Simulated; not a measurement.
**Te2Rh: levels along high-symmetry lines**

```
Te Rh
1.0
     3.92000    0.00000    0.00000
    -1.96000    3.39482    0.00000
     0.00000    0.00000    5.41000
Te Rh
2 1
Direct
  0.33333 0.66667 0.25000
  0.66667 0.33333 0.75000
  0.00000 0.00000 0.00000
```

Atoms are numbered in the order listed.

The cell is COD entry 9009118, as deposited and not checked against the literature; nothing was relaxed. Its inner coordinates are ideal values, not refined ones.

Spin polarisation is left out, and whether a magnetic state lies lower isn't shown here.

Spin–orbit coupling is left out, though it moves levels of the heavy atoms by tenths of an eV or more.

The calculation used DFT, PBE, all-electron LAPW, scalar-relativistic.

The runs use a Γ-centred 10×10×6 k mesh, Fermi–Dirac smearing of 0.08 eV, basis error target 0.5 meV/atom, no spin polarisation.

Points in fractions of the reciprocal vectors of this cell: Γ (0, 0, 0), M (0.5, 0, 0), K (0.333, 0.333, 0), A (0, 0, 0.5), L (0.5, 0, 0.5), H (0.333, 0.333, 0.5). The path joins them by straight lines in the order Γ–M–K–Γ–A–L–H–A–L; legs that retrace an earlier one aren't tabulated. Energies are in eV from the Fermi level.

Task: Metal or insulator at this level of theory?

Result: No gap opens: metallic or semimetallic.

Task: Tabulate bands 34 to 40, counted from the lowest band of the run, along the path.

Result: 
| k (1/Å) | point | band 34 | band 35 | band 36 | band 37 | band 38 | band 39 | band 40 |
| --- | --- | --- | --- | --- | --- | --- | --- | --- |
| 0.00 | Γ | -2.18 | -1.13 | 0.51 | 0.51 | 2.04 | 2.24 | 2.24 |
| 0.23 |  | -2.30 | -1.32 | -0.26 | 0.18 | 1.14 | 2.45 | 2.46 |
| 0.46 |  | -2.52 | -1.81 | -0.93 | -0.55 | -0.02 | 2.37 | 2.85 |
| 0.69 |  | -2.55 | -2.34 | -1.40 | -1.32 | -0.86 | 1.70 | 3.19 |
| 0.93 | M | -2.90 | -2.37 | -1.78 | -1.71 | -1.21 | 1.37 | 3.31 |
| 1.06 |  | -2.85 | -2.65 | -1.72 | -1.70 | -0.85 | 1.31 | 2.82 |
| 1.19 |  | -3.21 | -2.17 | -1.80 | -1.47 | -0.42 | 1.12 | 1.94 |
| 1.33 |  | -3.24 | -1.91 | -1.74 | -1.10 | -0.34 | 0.91 | 1.19 |
| 1.46 | K | -3.23 | -1.98 | -1.57 | -0.66 | -0.66 | 0.86 | 0.86 |
| 1.73 |  | -3.13 | -1.85 | -1.71 | -1.42 | 0.20 | 1.06 | 1.64 |
| 1.99 |  | -2.88 | -1.77 | -1.42 | -0.98 | 0.87 | 1.58 | 2.59 |
| 2.26 |  | -2.42 | -1.38 | -0.34 | -0.14 | 1.27 | 2.20 | 2.56 |
| 2.53 | Γ | -2.18 | -1.13 | 0.51 | 0.51 | 2.04 | 2.24 | 2.24 |
| 2.67 |  | -2.18 | -1.15 | 0.40 | 0.40 | 1.72 | 2.39 | 2.39 |
| 2.82 |  | -2.19 | -1.24 | 0.19 | 0.19 | 0.99 | 2.72 | 2.72 |
| 2.96 |  | -2.20 | -1.48 | 0.00 | 0.00 | 0.32 | 3.05 | 3.05 |
| 3.11 | A | -2.20 | -1.72 | -0.07 | -0.07 | 0.07 | 3.19 | 3.19 |
| 3.34 |  | -2.36 | -1.29 | -1.04 | 0.01 | 0.85 | 2.00 | 2.62 |
| 3.57 |  | -2.54 | -1.64 | -0.40 | -0.12 | -0.11 | 1.67 | 1.88 |
| 3.80 |  | -2.32 | -1.78 | -1.50 | -0.80 | 0.02 | 1.65 | 2.24 |
| 4.03 | L | -1.90 | -1.80 | -1.53 | -1.51 | -0.16 | 1.63 | 2.70 |
| 4.17 |  | -2.14 | -1.83 | -1.79 | -1.25 | -0.49 | 1.87 | 2.87 |
| 4.30 |  | -2.58 | -2.01 | -1.84 | -1.16 | -1.01 | 2.29 | 3.11 |
| 4.44 |  | -2.70 | -2.43 | -1.88 | -1.23 | -1.16 | 2.71 | 3.16 |
| 4.57 | H | -2.72 | -2.72 | -1.90 | -1.22 | -1.22 | 3.02 | 3.02 |
| 4.84 |  | -2.79 | -1.86 | -1.71 | -1.39 | -0.93 | 2.58 | 2.68 |
| 5.10 |  | -2.78 | -1.61 | -0.69 | -0.40 | -0.33 | 1.37 | 2.27 |
| 5.37 |  | -2.51 | -1.27 | -1.09 | 0.08 | 0.87 | 1.75 | 2.45 |
| 5.64 | A | -2.20 | -1.72 | -0.07 | -0.07 | 0.07 | 3.19 | 3.19 |

Timing: the run behind this (3 atoms in its input) needed 77 s of wall time on one thread (processor not recorded). The program was a development build.
